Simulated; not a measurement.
**Polymorphs of ScCl**

Theory: DFT PBE, scalar-relativistic, plane waves, PAW. All cells share a 420 eV cutoff and Γ-centred k meshes spaced at most 0.3 Å⁻¹ (0.19 for metals, 2π included).

All energies are static (0 K, no zero-point motion). Only the structures computed here compete, so a lower one can exist. The k mesh leaves about 4 meV/atom of noise in metals. No dispersion correction is applied, so the spacing between layers, chains or molecules is poorly fixed, and with it the volume and density (ScCl R-3m). No run is spin-polarised.

| # | started from | space group | atoms | V (Å³/atom) | ΔE (meV/atom) | gap on mesh (eV) |
| --- | --- | --- | --- | --- | --- | --- |
| 1 | database cell | R-3m (No. 166) | 4 | 26.0 | 0 | 0.00 |
| 2 | rock salt type | Fm-3m (No. 225) | 2 | 18.3 | 517 | 0.00 |
| 3 | a random cell | Cmme (No. 67) | 4 | 26.6 | 639 | 0.00 |

The lowest structure: Space group R-3m (No. 166), trigonal, a = 3.523 Å, c = 29.072 Å. Sc is coordinated by 3 Cl at 2.59 Å; around Cl lie 3 Sc at 2.59 Å. Its energy against the elements is -1.43 eV/atom. Energies over the elements count from the lowest elemental structures computed at the same level (Cl₂ as a molecule), with no empirical corrections.

```xyz
4
Lattice="1.7613 1.0169 9.6906 -1.7613 1.0169 9.6906 0.0000 -2.0338 9.6906" Properties=species:S:1:pos:R:3 pbc="T T T"
Sc    0.0000    0.0000    6.1187
Sc    0.0000    0.0000   22.9530
Cl    0.0000    0.0000   11.6622
Cl    0.0000    0.0000   17.4095
```

The second: Space group Fm-3m (No. 225), cubic, a = 5.266 Å. Sc has 6 Cl at 2.63 Å; around Cl lie 6 Sc at 2.63 Å.

Cost: 7 of the runs behind this (inputs of 2 to 4 atoms) took 5.9 s to 3.2 min of wall time each (median 22 s), on 1 to 4 threads of Arm Neoverse V1 (where recorded). For example: PBE relaxation (2 atoms), 20 s on one thread; PBE cell relaxation (4 runs, 2 to 4 atoms), 22 s to 3.2 min each on 1 to 4 threads. The times give a sense of scale, and aren't a controlled comparison. Some hosts were shared, and the program was a development build.
